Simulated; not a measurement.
Nb2N: the effect of strain

Crystal: Nb2N.

```
Nb N
1.0
     3.15742    0.01579    0.00000
    -1.56504    2.72651    0.00000
     0.00000    0.00000    4.85669
Nb N
2 1
Direct
  0.33333 0.66667 0.74758
  0.66667 0.33333 0.25242
  0.00000 0.00000 0.50000
```

The cell comes from a database or a generator and needn't be the stable form of this composition.

The cell isn't the ideal one: strained by +1 %.

Alike in all runs:

* Program: an electronic-structure code
* Task: single point
* Functional: PBE
* Potentials or basis: built-in PAW
* Cutoff: 420 eV (not typed: the program's choice for these potentials)
* k mesh: 10 × 10 × 6
* Occupations: fermi-dirac, width 0.05 eV
* Spin: no spin polarisation

Task: One run gave: pressure -3.0 GPa; largest force 0.20 eV/Å. Which strain did it use?
A. 0.01
B. 0.04
C. 0.02

Result: B.

```csv
strain,pressure (GPa),largest force (eV/Å)
0.01,-3.3,0.23
0.02,-3.3,0.23
0.04,-3.0,0.20
```

Time and hardware: 3 timed runs behind this (PBE single point; inputs of 3 atoms) took 4.9 to 6.9 s of wall time each, on 2 threads of Arm Neoverse V2. The hosts were shared, so the times are rough. The program was a development build.
